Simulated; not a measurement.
## MoPd (P-6m2), a sublattice moved along a line

These are results of an electronic-structure code, DFT PBEsol, scalar-relativistic, plane waves, PAW, not measurements. The runs took a 420 eV cutoff, a Γ-centred 21×21×10 mesh and Gaussian smearing (0.15 eV). No spin polarisation. Energies are free energies at this smearing, counted from the undisturbed cell; pressure is positive in compression.

Reference structure (as given, not relaxed at this level; it stands at -10.4 GPa, and it needn't be the usual structure):

```
Mo Pd
1.0
     2.79390    0.00000    0.00000
    -1.39695    2.41958    0.00000
     0.00000    0.00000    4.56637
Mo Pd
1 1
Direct
  0.66667 0.33333 0.50000
  0.33333 0.66667 0.00000
```

Every Mo atom is moved by x along the Cartesian unit vector (0.000, 0.000, 1.000); the cell and all other atoms stay fixed. The cell is metallic on the mesh throughout. At -10 GPa the given cell is far from its own equilibrium, so these figures belong to a strongly strained crystal.

```tsv
x (Å)	ΔE (meV/cell)	force along x on the moved atoms (eV/Å)	pressure (GPa)
-0.2000	151.6	1.60	-6.0
-0.1000	36.3	?	?
0.0000	0.0	0.00	-10.4
0.1500	83.2	-1.15	-7.9
```

Question: Give the withheld values.

Answer: force along x on the moved atoms (eV/Å) at x (Å) = -0.1000: 0.74; pressure (GPa) at x (Å) = -0.1000: -9.3.

Cost: 4 of the runs behind this (PBEsol single point; inputs of 2 atoms) took 16 to 34 s of wall time each, on one thread (processor not recorded). Launch command: `dft run input.yaml --threads 1 --pin off --max-ram 1228MiB --backend cpu --events-out ev --progress --plain --runs-dir out`. The program was a development build.
